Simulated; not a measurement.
**LuSb (rocksalt structure)**

**What was measured.** From “Electronic structure of RSb (R = Y, Ce, Gd, Dy, Ho, Tm, Lu) studied by angle-resolved photoemission spectroscopy”, 2017, arxiv:1704.06237, for a bulk crystal of LuSb: lattice constant a 6.06 Å.

The results are compared with them further down.

Method: PBE, scalar-relativistic; no spin polarisation; PAW, 420 eV, 10×10×10 k-mesh, Gaussian smearing of 0.05 eV. The datasets are the program's generated set soft_2.

```
Lu Sb
1.0
     0.00000    3.04499    3.04499
     3.04499    0.00000    3.04499
     3.04499    3.04499    0.00000
Lu Sb
1 1
Direct
  0.50000 0.50000 0.50000
  0.00000 0.00000 0.00000
```

The cell was built from a prototype; rock salt is the usual structure of such lanthanide and actinide compounds.

The cell above was scaled in volume, its shape and atoms being fixed by the lattice's symmetry. Energies are counted from the cell above.

| V (Å³/atom) | ΔE (meV/atom) | P from the stress (GPa) |
| --- | --- | --- |
| 26.680 | 18.00 | 3.93 |
| 27.104 | 9.21 | 2.74 |
| 27.669 | 2.17 | 1.29 |
| 28.233 | 0.00 | 0.00 |
| 28.798 | 2.14 | -1.15 |
| 29.363 | 8.09 | -2.19 |
| 30.209 | 23.29 | -3.55 |
| 31.056 | 45.20 | -4.76 |

Problem. Do the energies and the pressures agree? Compare −ΔE/ΔV between neighbouring points (1 meV/Å³ = 0.1602 GPa) with the mean of their pressures.

Solution. 
```tsv
interval (Å³/atom)	−ΔE/ΔV (GPa)	mean P (GPa)
26.68 to 27.10	3.3	3.3
27.10 to 27.67	2.0	2.0
27.67 to 28.23	0.6	0.6
28.23 to 28.80	-0.6	-0.6
28.80 to 29.36	-1.7	-1.7
29.36 to 30.21	-2.9	-2.9
30.21 to 31.06	-4.1	-4.2
```
They differ by 0.03 GPa at most.

Problem. What do the two routes give for V0, B0 and B0′?

Solution. A third-order Birch–Murnaghan fit of the energies: V0 = 28.23 Å³/atom, B0 = 61 GPa, B0′ = 4.6. A polynomial of P in ln V, with B = −dP/d ln V at P = 0: V0 = 28.23 Å³/atom, B0 = 61 GPa, B0′ = 4.5.

B0·V0 = 61.1 GPa × 28.23 Å³ = 10.76 eV/atom sets the scale: near the minimum ΔE ≈ ½ B0 V0 x², with x = V/V0 − 1, and a pressure of 0.6 GPa squeezes the volume by about 1 %. At the ends of the curve: x = −5.5 % predicts 16.2 meV/atom and the run gives 18.0; x = +10.0 % predicts 54.0 meV/atom and the run gives 45.2. The lopsidedness is anharmonic: atoms resist being pushed together more than being pulled apart.

**Against experiment.** Measured lattice constant a of LuSb: 6.06 Å (quoted in “Electronic structure of RSb (R = Y, Ce, Gd, Dy, Ho, Tm, Lu) studied by angle-resolved photoemission spectroscopy”, 2017, arxiv:1704.06237). This calculation gives 6.090 Å (+0.5 %). The calculation is for a static lattice, without zero-point motion or thermal expansion.

Scalar-relativistic only: spin–orbit splittings of the heavy atoms' levels are missing.

The matching energy and stress routes show that the equation of state is numerically consistent, though this does not test the functional itself. The slight overestimate of the lattice constant is typical of PBE, which tends to underbind solids. Thermal expansion is included in a measured lattice constant, so allowing for it would probably widen the gap a little.

The moderate bulk modulus of 61 GPa fits a rock-salt pnictide with a large, polarisable anion. Bonding combines the attraction between nominally trivalent Lu and Sb with covalent mixing of Sb 5p and Lu 5d states, while the filled 4f shell contributes little. The long bonds and diffuse Sb 5p shell make the lattice much more compliant than that of the corresponding nitride. On compression, overlap of the closed shells raises the Pauli repulsion steeply, hence the stiffening expressed by the positive B0′.

Because only the rock-salt structure was compressed, the curve cannot show whether a CsCl-type phase takes over under pressure, as happens in related lanthanide antimonides.

Cost: 8 of the runs behind this (PBE single point; inputs of 2 atoms) took 3.5 to 22 s of wall time each (median 4.3 s), on 2 threads of Arm Neoverse N1. Launch command: `dft run input.yaml --threads 2 --pin off --max-ram 2662MiB --backend cpu --events-out ev --progress --plain --runs-dir out`. The hosts were shared, and the program was a development build.
